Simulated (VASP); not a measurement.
# Energy difference of two geometries: which plane-wave cutoff (eV) is enough?

VASP 6.6.1, energy difference of two geometries. Wanted: energy difference within 0.125 meV/atom.

Each entry is the loosest tested value from which on all tighter ones lie within half of the tolerance of the tightest run of that material's series.

Compounds with C, N, O or F here need 460 to 700 eV, materials without C, N, O and F 320 to 480 eV; the medians are 700 and 400 eV.

| Material | Functional | Plane-wave cutoff (eV) |
|---|---|---|
| Ir (P6_3/mmc) | LDA | 320 |
| MgS (Fm-3m) | LAK | 340 |
| Ni₃Al (Pm-3m) | RPBE | 400 |
| SnSe₂ (P-3m1) | PBEsol | 420 |
| AlN (P6_3mc) | revPBE | 460 |
| CoTi (Pm-3m) | LDA | 480 |
| SiO₂ (P3_121) | SCAN | 700 |
| CdF₂ (Fm-3m) | RPBE | 700 |
| C (Fd-3m) | LAK | 700 |

Cost: 9 timed runs behind this (inputs of 2 to 9 atoms) took 9.9 to 57 min of wall time each (median 22 min), on 1 to 8 MPI ranks of various AMD EPYC and Intel Xeon processors. The hosts were shared, so the times are rough.
